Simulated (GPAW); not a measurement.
# CdO (Monteponite) (Fm-3m) in GPAW: notebook

Aim: see how the results for CdO (Monteponite) move with the level of theory and the settings. Levels: PBEsol+D4, revPBE+D4, optPBE-vdW, PW91. Tasks: equation of state, band structure.

Program: GPAW 26.7.0. These are calculated values, not measurements. Logs are shortened: lines on timing, memory, paths and dates and some standing lists are left out, and cuts for length are marked. The log counts tension as positive stress, the text compression.

## (1) The crystal as given

The structure is cubic, space group Fm-3m (No. 225). The conventional cell has a = 4.699 Å, b = 4.699 Å, c = 4.699 Å, α = 90.00°, β = 90.00°, γ = 90.00°. Cd (site symmetry m-3m) is surrounded by 6 O at 2.35 Å. Around O (site symmetry m-3m) lie 6 Cd at 2.35 Å.

## (2) Equation of state, PBEsol+D4

File run.py:

```python
import spglib
from ase import Atoms
from ase.calculators.mixing import SumCalculator
from ase.eos import EquationOfState
from ase.io import Trajectory, read
from ase.units import GPa
from dftd4.ase import DFTD4
from gpaw import GPAW, PW, setup_paths

setup_paths.insert(0, '.')

atoms = read('CdO.cif')
cell, positions, numbers = spglib.find_primitive(
    (atoms.cell[:], atoms.get_scaled_positions(), atoms.numbers), symprec=1e-4)
atoms = Atoms(numbers, cell=cell, scaled_positions=positions, pbc=True)

traj = Trajectory('eos.traj', 'w')
volumes, energies = [], []
for x in [0.94, 0.96, 0.98, 1.0, 1.02, 1.04, 1.06]:
    a = atoms.copy()
    a.set_cell(atoms.cell * x**(1 / 3), scale_atoms=True)
    calc = GPAW(mode=PW(800),
                xc='PBEsol',
                kpts={'size': (8, 8, 8), 'gamma': True},
                occupations={'name': 'fermi-dirac', 'width': 0.05},
                nbands=18,
                convergence={'density': 1e-05, 'energy': 1e-05},
                maxiter=150,
                txt=f'eos-{x:.2f}.txt')
    a.calc = SumCalculator([calc, DFTD4(method='pbesol')])
    energies.append(a.get_potential_energy())
    volumes.append(a.get_volume())
    p = -a.get_stress()[:3].mean() / GPa
    calc.write(f'eos-{x:.2f}.gpw')
    traj.write(a)
    print(f'{x:.2f} {volumes[-1]:10.4f} A^3 {energies[-1]:14.6f} eV {p:9.3f} GPa', flush=True)

v0, e0, B = EquationOfState(volumes, energies, eos='birchmurnaghan').fit()
print(f'V0 = {v0:.4f} A^3, E0 = {e0:.6f} eV, B0 = {B / GPa:.2f} GPa')
```

File CdO.cif:

```cif
data_CdO
_cell_length_a 4.69900000
_cell_length_b 4.69900000
_cell_length_c 4.69900000
_cell_angle_alpha 90.00000000
_cell_angle_beta 90.00000000
_cell_angle_gamma 90.00000000
_space_group_name_H-M_alt 'Fm-3m'
_space_group_name_Hall '-F 4 2 3'
_space_group_IT_number 225
loop_
_space_group_symop_operation_xyz
'x,y,z'
'-x,-y,-z'
'-y,x,z'
'y,-x,-z'
'-x,-y,z'
'x,y,-z'
'y,-x,z'
'-y,x,-z'
'x,-y,-z'
'-x,y,z'
'-y,-x,-z'
'y,x,z'
'-x,y,-z'
'x,-y,z'
'y,x,-z'
'-y,-x,z'
'z,x,y'
'-z,-x,-y'
'z,-y,x'
'-z,y,-x'
'z,-x,-y'
'-z,x,y'
'z,y,-x'
'-z,-y,x'
'-z,x,-y'
'z,-x,y'
'-z,-y,-x'
'z,y,x'
'-z,-x,y'
'z,x,-y'
'-z,y,x'
'z,-y,-x'
'y,z,x'
'-y,-z,-x'
'x,z,-y'
'-x,-z,y'
'-y,z,-x'
'y,-z,x'
'-x,z,y'
'x,-z,-y'
'-y,-z,x'
'y,z,-x'
'-x,-z,-y'
'x,z,y'
'y,-z,-x'
'-y,z,x'
'x,-z,y'
'-x,z,-y'
'x,y+1/2,z+1/2'
'-x,-y+1/2,-z+1/2'
'-y,x+1/2,z+1/2'
'y,-x+1/2,-z+1/2'
[... 63 lines left out ...]
'-z+1/2,y,-x+1/2'
'z+1/2,-x,-y+1/2'
'-z+1/2,x,y+1/2'
'z+1/2,y,-x+1/2'
'-z+1/2,-y,x+1/2'
'-z+1/2,x,-y+1/2'
'z+1/2,-x,y+1/2'
'-z+1/2,-y,-x+1/2'
'z+1/2,y,x+1/2'
'-z+1/2,-x,y+1/2'
'z+1/2,x,-y+1/2'
'-z+1/2,y,x+1/2'
'z+1/2,-y,-x+1/2'
'y+1/2,z,x+1/2'
'-y+1/2,-z,-x+1/2'
'x+1/2,z,-y+1/2'
'-x+1/2,-z,y+1/2'
'-y+1/2,z,-x+1/2'
'y+1/2,-z,x+1/2'
'-x+1/2,z,y+1/2'
'x+1/2,-z,-y+1/2'
'-y+1/2,-z,x+1/2'
'y+1/2,z,-x+1/2'
'-x+1/2,-z,-y+1/2'
'x+1/2,z,y+1/2'
'y+1/2,-z,-x+1/2'
'-y+1/2,z,x+1/2'
'x+1/2,-z,y+1/2'
'-x+1/2,z,-y+1/2'
'x+1/2,y+1/2,z'
'-x+1/2,-y+1/2,-z'
'-y+1/2,x+1/2,z'
'y+1/2,-x+1/2,-z'
'-x+1/2,-y+1/2,z'
'x+1/2,y+1/2,-z'
'y+1/2,-x+1/2,z'
'-y+1/2,x+1/2,-z'
'x+1/2,-y+1/2,-z'
'-x+1/2,y+1/2,z'
'-y+1/2,-x+1/2,-z'
'y+1/2,x+1/2,z'
'-x+1/2,y+1/2,-z'
'x+1/2,-y+1/2,z'
'y+1/2,x+1/2,-z'
'-y+1/2,-x+1/2,z'
'z+1/2,x+1/2,y'
'-z+1/2,-x+1/2,-y'
'z+1/2,-y+1/2,x'
'-z+1/2,y+1/2,-x'
'z+1/2,-x+1/2,-y'
'-z+1/2,x+1/2,y'
'z+1/2,y+1/2,-x'
'-z+1/2,-y+1/2,x'
'-z+1/2,x+1/2,-y'
'z+1/2,-x+1/2,y'
'-z+1/2,-y+1/2,-x'
'z+1/2,y+1/2,x'
'-z+1/2,-x+1/2,y'
'z+1/2,x+1/2,-y'
'-z+1/2,y+1/2,x'
'z+1/2,-y+1/2,-x'
'y+1/2,z+1/2,x'
'-y+1/2,-z+1/2,-x'
'x+1/2,z+1/2,-y'
'-x+1/2,-z+1/2,y'
'-y+1/2,z+1/2,-x'
'y+1/2,-z+1/2,x'
'-x+1/2,z+1/2,y'
'x+1/2,-z+1/2,-y'
'-y+1/2,-z+1/2,x'
'y+1/2,z+1/2,-x'
'-x+1/2,-z+1/2,-y'
'x+1/2,z+1/2,y'
'y+1/2,-z+1/2,-x'
'-y+1/2,z+1/2,x'
'x+1/2,-z+1/2,y'
'-x+1/2,z+1/2,-y'
loop_
_atom_site_label
_atom_site_type_symbol
_atom_site_symmetry_multiplicity
_atom_site_Wyckoff_symbol
_atom_site_fract_x
_atom_site_fract_y
_atom_site_fract_z
_atom_site_occupancy
Cd1 Cd 4 a 0.0000000000 0.0000000000 0.0000000000 1
O1 O 4 b 0.5000000000 0.0000000000 0.0000000000 1
```

Potentials or basis: PAW data sets generated in the run's folder for this functional, pw.

Command:

```bash
gpaw-setup -f PBEsol Cd O
OMP_NUM_THREADS=1 python run.py
```

What it wrote:

```text
__  _  _
 | _ |_)|_||  |
 |__||  | ||/\| - 26.7.0

Input parameters:
  mode=PW(ecut=800.0),
  convergence={'density': 1e-05, 'energy': 1e-05},
  kpts=MonkhorstPack(size=(8, 8, 8), gamma=True),
  maxiter=150,
  nbands=18,
  occupations=Occupations(name='fermi-dirac', width=0.05),
  xc=XC(name='PBEsol')

Diagonalizing LCAO Hamiltonian
Converting LCAO to pw mode

              O

       Cd

Atoms  # Å, Bohr magnetons
|   | symbol |        x |        y |        z |    initial magnetic moments |
|---|--------|----------|----------|----------|-----------------------------|
| 0 |     Cd | 0.000000 | 0.000000 | 0.000000 | ( 0.0000,  0.0000,  0.0000) |
| 1 |      O | 2.301538 | 2.301538 | 2.301538 | ( 0.0000,  0.0000,  0.0000) |

Unit cell  # Å
| periodic |        x |        y |        z |  lengths |    angles |
|----------|----------|----------|----------|----------|-----------|
|      yes | 0.000000 | 2.301538 | 2.301538 | 3.254866 | 60.000000 |
|      yes | 2.301538 | 0.000000 | 2.301538 | 3.254866 | 60.000000 |
|      yes | 2.301538 | 2.301538 | 0.000000 | 3.254866 | 60.000000 |

Number of symmetries: 48
Symmetry operations  # r_c * U_cc + t_c -> r_c
|    | kind |            matrix            |
|----|------|------------------------------|
|  0 |  σ   |  1, 0, 0,  1, 0,-1,  1,-1, 0 |
|  1 |  C2  |  1, 0, 0,  1,-1, 0,  1, 0,-1 |
|  2 |  E   |  1, 0, 0,  0, 1, 0,  0, 0, 1 |
|  3 |  σ   |  1, 0, 0,  0, 0, 1,  0, 1, 0 |
|  4 |  C4  |  1, 0,-1,  1, 0, 0,  1,-1, 0 |
|  5 |  S6  |  1, 0,-1,  1,-1, 0,  1, 0, 0 |
|  6 |  σ   |  1, 0,-1,  0, 1,-1,  0, 0,-1 |
|  7 |  C3  |  1, 0,-1,  0, 0,-1,  0, 1,-1 |
|  8 |  S6  |  1,-1, 0,  1, 0, 0,  1, 0,-1 |
|  9 |  C4  |  1,-1, 0,  1, 0,-1,  1, 0, 0 |
| 10 |  C3  |  1,-1, 0,  0,-1, 1,  0,-1, 0 |
| 11 |  σ   |  1,-1, 0,  0,-1, 0,  0,-1, 1 |
| 12 |  σ   |  0, 1, 0,  1, 0, 0,  0, 0, 1 |
| 13 |  C4  |  0, 1, 0,  0, 1,-1, -1, 1, 0 |
| 14 |  C3  |  0, 1, 0,  0, 0, 1,  1, 0, 0 |
| 15 |  S6  |  0, 1, 0, -1, 1, 0,  0, 1,-1 |
| 16 |  C2  |  0, 1,-1,  1, 0,-1,  0, 0,-1 |
| 17 |  σ   |  0, 1,-1,  0, 1, 0, -1, 1, 0 |
| 18 |  S4  |  0, 1,-1,  0, 0,-1,  1, 0,-1 |
| 19 |  C4  |  0, 1,-1, -1, 1, 0,  0, 1, 0 |
| 20 |  C3  |  0, 0, 1,  1, 0, 0,  0, 1, 0 |
| 21 |  σ   |  0, 0, 1,  0, 1, 0,  1, 0, 0 |
| 22 |  S6  |  0, 0, 1,  0,-1, 1, -1, 0, 1 |
| 23 |  C4  |  0, 0, 1, -1, 0, 1,  0,-1, 1 |
| 24 |  S4  |  0, 0,-1,  1, 0,-1,  0, 1,-1 |
| 25 |  C3  |  0, 0,-1,  0, 1,-1,  1, 0,-1 |
| 26 |  C2  |  0, 0,-1,  0,-1, 0, -1, 0, 0 |
| 27 |  S6  |  0, 0,-1, -1, 0, 0,  0,-1, 0 |
| 28 |  S4  |  0,-1, 1,  1,-1, 0,  0,-1, 0 |
| 29 |  C4  |  0,-1, 1,  0, 0, 1, -1, 0, 1 |
| 30 |  C2  |  0,-1, 1,  0,-1, 0,  1,-1, 0 |
| 31 |  σ   |  0,-1, 1, -1, 0, 1,  0, 0, 1 |
| 32 |  C3  |  0,-1, 0,  1,-1, 0,  0,-1, 1 |
| 33 |  S6  |  0,-1, 0,  0, 0,-1, -1, 0, 0 |
| 34 |  S4  |  0,-1, 0,  0,-1, 1,  1,-1, 0 |
| 35 |  C2  |  0,-1, 0, -1, 0, 0,  0, 0,-1 |
| 36 |  C2  | -1, 1, 0,  0, 1, 0,  0, 1,-1 |
| 37 |  S6  | -1, 1, 0,  0, 1,-1,  0, 1, 0 |
| 38 |  S4  | -1, 1, 0, -1, 0, 1, -1, 0, 0 |
| 39 |  C3  | -1, 1, 0, -1, 0, 0, -1, 0, 1 |
| 40 |  S6  | -1, 0, 1,  0, 0, 1,  0,-1, 1 |
| 41 |  C2  | -1, 0, 1,  0,-1, 1,  0, 0, 1 |
| 42 |  C3  | -1, 0, 1, -1, 1, 0, -1, 0, 0 |
| 43 |  S4  | -1, 0, 1, -1, 0, 0, -1, 1, 0 |
| 44 |  C2  | -1, 0, 0,  0, 0,-1,  0,-1, 0 |
| 45 |  i   | -1, 0, 0,  0,-1, 0,  0, 0,-1 |
| 46 |  σ   | -1, 0, 0, -1, 1, 0, -1, 0, 1 |
| 47 |  C2  | -1, 0, 0, -1, 0, 1, -1, 1, 0 |

BZ-sampling:
  Number of BZ points: 512
  Number of IBZ points: 29

  Monkhorst-Pack size: [8, 8, 8]
  Monkhorst-Pack shift: [0.0625, 0.0625, 0.0625]

K-points  # in reciprocal-cell coordinates
|     |                                coordinates |     weight |
|-----|--------------------------------------------|------------|
|   0 | (  0.00000000,   0.00000000,   0.00000000) | 0.00195312 |
|   1 | (  0.12500000,   0.12500000,   0.00000000) | 0.01171875 |
|   2 | (  0.12500000,   0.12500000,   0.12500000) | 0.01562500 |
|   3 | (  0.25000000,   0.12500000,   0.12500000) | 0.02343750 |
|   4 | (  0.25000000,   0.25000000,   0.00000000) | 0.01171875 |
|   5 | (  0.25000000,   0.25000000,   0.12500000) | 0.04687500 |
|   6 | (  0.25000000,   0.25000000,   0.25000000) | 0.01562500 |
|   7 | (  0.37500000,   0.25000000,  -0.37500000) | 0.04687500 |
|   8 | (  0.37500000,   0.25000000,   0.12500000) | 0.04687500 |
|   9 | (  0.37500000,   0.25000000,   0.25000000) | 0.04687500 |
| ... |                                            |            |
|  28 | (  0.50000000,   0.50000000,   0.50000000) | 0.00781250 |

Plane wave coefficients: 1283
Cutoff: 800.0 eV

Spin-components: 1 (collinear spins)
Bands:           18
Projectors:      11
Spin-degeneracy: 2
Datatype:        complex128

Parallelization:
  kpt:    1
  domain: 1
  band:   1

Density:
  Valence electrons: 18.0
  Components: 1
  Grid points: [24 24 24]
  Charge: 0.0  # |e|

Potential:
  Grid points: [24 24 24]

species:
  Cd:
    name:    Cadmium
    Z:       48.0
    valence: 12
    core:    36
    charge:  0.0  # [|e|]
    compensation charges:
      type: gauss
      rc: 0.38  # [Å]
      lmax: 2
    cutoffs:
      filter: 2.12  # [Å]
      core: 2.62  # [Å]
    projectors
    | kind |    occ | energy [eV] | rcut [Å] |
    |------|--------|-------------|----------|
    |   5s |  2.000 |      -5.696 |    1.191 |
    |   5p |  0.000 |      -1.145 |    1.228 |
    |   4d | 10.000 |     -11.735 |    1.164 |
    |    s |        |      21.516 |    1.191 |
    |    p |        |      26.066 |    1.228 |
    |    d |        |      15.476 |    1.164 |

    Using partial waves for Cd as LCAO basis

  O:
    name:    Oxygen
    Z:       8.0
    valence: 6
    core:    2
    charge:  0.0  # [|e|]
    compensation charges:
      type: gauss
      rc: 0.21  # [Å]
      lmax: 2
    cutoffs:
      filter: 1.17  # [Å]
      core: 0.83  # [Å]
    projectors
    | kind |    occ | energy [eV] | rcut [Å] |
    |------|--------|-------------|----------|
    |   2s |  2.000 |     -23.808 |    0.688 |
    |   2p |  4.000 |      -8.972 |    0.598 |
    |    s |        |       3.404 |    0.688 |
    |    p |        |      18.239 |    0.598 |
    |    d |        |       0.000 |    0.619 |

    Using partial waves for O as LCAO basis

Reference energy: -154136.277286  # eV

eigensolver:
  PPCG
  Converge bands: occupied
  niter=2

density mixing:
  MSR1-Mixer
  Pratt-step length: 0.05
  Maximum mixing coefficient: 0.75
  Old densities: 10
  SVD Regularization: 0.005
  Good broyden scale: 1.0
  Trust region scale: 1.0
  Backstep threshold: 4.0
  History deletion threshold: 6.0
  Fourier metric: weight=20.0, sigma=0.015

occupation numbers:
  Fermi-Dirac:
    width: 0.0500  # eV

poisson solver:
  ecut: 6400.0  # eV

xc functional:
  name: PBEsol with 2 nearest neighbor stencil

convergence criteria:
- Maximum integral of absolute [dens]ity change: 1e-05 electrons / valence electron
- Maximum [total energy] change in last 3 cyles: 1e-05 eV / valence electron
- Maximum integral of absolute [eigenst]ate change: 4e-08 eV^2 / valence electron
maximum number of iterations: 150

SCF iterations
|iter     | |      energy | eigst |  dens |
|---------|-|-------------|-------|-------|
|iter:   1| |  -10.511559 | -0.43 |       |
|iter:   2| |  -10.038780 | -2.28 | -0.98 |
|iter:   3| |   -8.940629 | -1.18 | -1.04 |
|iter:   4| |   -8.924861 | -3.46 | -1.54 |
|iter:   5| |   -8.918628 | -3.70 | -1.80 |
|iter:   6| |   -8.918656 | -5.44 | -2.97 |
|iter:   7| |   -8.918661c| -6.57 | -3.43 |
|iter:   8| |   -8.918661c| -8.39c| -4.43 |
|iter:   9| |   -8.918661c| -8.85c| -5.16c|

Converged in 9 steps
Energy contributions relative to reference atoms: (reference = -154136.277286)

Energy contributions:
  Kinetic:          31.432808
  Coulomb:         -27.447324
  Zero:              0.189279
  External:          0.000000
  Xc:              -13.092976
  Entropy:          -0.000893
  Spinorbit:         0.000000
  ----------------------------
  Free energy:      -8.919108
  Extrapolated:     -8.918661

dipole moment: (-15.005474, -15.005474, -15.005474)  # |e|*Ang

Fermi level: 7.296
Eigenvalues  # (at kpt = [0.000, 0.000, 0.000])
| band index |      eig [eV] | occ [0-2] |
|------------|---------------|-----------|
|          0 |       -10.673 |     2.000 |
|        ... |               |           |
|          2 |         0.395 |     2.000 |
|          3 |         0.395 |     2.000 |
|          4 |         0.737 |     2.000 |
|          5 |         0.737 |     2.000 |
|          6 |         5.454 |     2.000 |
|          7 |         5.454 |     2.000 |
[... 8 lines left out ...]
|         16 |        26.050 |     0.000 |
|         17 |        30.947 |     0.000 |

No gap
No difference between direct/indirect transitions

Stress tensor  # eV/Ang^3
|         x |         y |         z |
|-----------|-----------|-----------|
| -0.055465 | -0.000000 | -0.000000 |
| -0.000000 | -0.055465 | -0.000000 |
| -0.000000 | -0.000000 | -0.055465 |

# Writing to eos-0.94.gpw (mode='')
```

Run time: 45 s. Hardware: 1 thread of AMD EPYC 9R45 (Zen 5), shared host; peak memory 0.24 GiB.

What came out:

* Equilibrium volume: 12.68 Å³/atom
* Bulk modulus: 153 GPa
* Pressure derivative of the bulk modulus: 4.7

Energy against volume, from the lowest point:
```tsv
volume (Å³/atom)	energy (meV/atom)
12.191	9.63
12.451	2.02
12.710	0.00
12.970	2.98
13.229	10.42
13.488	21.77
13.748	36.65
```

## (3) Equation of state, revPBE+D4

File run.py:

```python
from ase.calculators.mixing import SumCalculator
from ase.eos import EquationOfState
from ase.io import Trajectory
from ase.spacegroup import crystal
from ase.units import GPa
from dftd4.ase import DFTD4
from gpaw import GPAW, PW

# Cd 4a
# O 4b
atoms = crystal(['Cd', 'O'],
                basis=[[0.0, 0.0, 0.0],
                       [0.5, 0.0, 0.0]],
                spacegroup=225, setting=1,  # Fm-3m
                cellpar=[4.699, 4.699, 4.699, 90.0, 90.0, 90.0],
                primitive_cell=True)

traj = Trajectory('eos.traj', 'w')
volumes, energies = [], []
for x in [0.94, 0.96, 0.98, 1.0, 1.02, 1.04, 1.06]:
    a = atoms.copy()
    a.set_cell(atoms.cell * x**(1 / 3), scale_atoms=True)
    calc = GPAW(mode=PW(800),
                xc='revPBE',
                kpts={'size': (8, 8, 8), 'gamma': True},
                occupations={'name': 'fermi-dirac', 'width': 0.05},
                nbands=18,
                convergence={'density': 1e-05, 'energy': 1e-05},
                maxiter=150,
                txt=f'eos-{x:.2f}.txt')
    a.calc = SumCalculator([calc, DFTD4(method='revpbe')])
    energies.append(a.get_potential_energy())
    volumes.append(a.get_volume())
    p = -a.get_stress()[:3].mean() / GPa
    calc.write(f'eos-{x:.2f}.gpw')
    traj.write(a)
    print(f'{x:.2f} {volumes[-1]:10.4f} A^3 {energies[-1]:14.6f} eV {p:9.3f} GPa', flush=True)

v0, e0, B = EquationOfState(volumes, energies, eos='birchmurnaghan').fit()
print(f'V0 = {v0:.4f} A^3, E0 = {e0:.6f} eV, B0 = {B / GPa:.2f} GPa')
```

Potentials or basis: the program's PAW data sets (release 1.2.1) made for this functional, pw.

Command:

```bash
OMP_NUM_THREADS=1 python run.py
```

It took 47 s on 1 thread of AMD EPYC 9R45 (Zen 5), shared host; peak memory 0.26 GiB.

Results (log left out):

```
Equilibrium volume                      : 13.18 Å³/atom
Bulk modulus                            : 132 GPa
Pressure derivative of the bulk modulus : 4.6
```

Energy against volume, from the lowest point:
| volume (Å³/atom) | energy (meV/atom) |
| --- | --- |
| 12.191 | 35.31 |
| 12.451 | 18.43 |
| 12.710 | 7.30 |
| 12.970 | 1.33 |
| 13.229 | 0.00 |
| 13.488 | 2.76 |
| 13.748 | 9.24 |

Zero-point motion and thermal expansion aren't in these numbers.

(Part 1 of 2 ends here.)
